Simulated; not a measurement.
**Debugging a calculation of Hf₃N₂**

Someone meant to compute Hf₃N₂ with r2SCAN, plane waves and PAW and wrote this input.

```yaml
crystal:
  lattice:
    - [1.5994260774, 0.9234290764, 7.7548432223]
    - [-1.5994260774, 0.9234290764, 7.7548432223]
    - [0.0, -1.8468581527, 7.7548432223]
  atoms:
    - { symbol: Hf, position: [0.77941866, 0.77941866, 0.77941866] }
    - { symbol: Hf, position: [0.22058134, 0.22058134, 0.22058134] }
    - { symbol: Hf, position: [0.0, 0.0, 0.0] }
    - { symbol: "N", position: [0.61191553, 0.61191553, 0.61191553] }
    - { symbol: "N", position: [0.38808447, 0.38808447, 0.38808447] }
basis:
  ecutwfc: 500
kpoints:
  mp_grid: { grid: [12, 12, 12] }
hamiltonian:
  xc: r2scan
  hubbard: { sites: [{ species: Fe, l: d, u_eff: 4.0 }] }
scf:
  occupations: { method: gaussian, width: 0.1 }
output:
  forces: true
  stress: true
  eigenvalues: true
```

Command:

```bash
dft run input.yaml --threads 1 --pin off --max-ram 2560MiB --backend cpu --events-out ev --progress --plain --runs-dir out
```

From the log:

```text
Error: inconsistent input (hamiltonian.hubbard.sites[].species, crystal.atoms): hamiltonian.hubbard: Fe is not a species of this cell
```

Question: Name the fault and the cure.

Answer: The fault is a Hubbard U on a species that isn't in the cell. The entry names no atom of the cell. The cure is the entry removed.

The change to the input:

```diff
 hamiltonian:
-  hubbard: { sites: [{ species: Fe, l: d, u_eff: 4.0 }] }
```

With the mended input the run converges and gives no gap, a pressure of 1.99 GPa.

Time of the mended run: 65 s on 1 thread of Oxide Virtual Turin-like Processor (Zen 5), on a shared host, peak memory 0.96 GiB.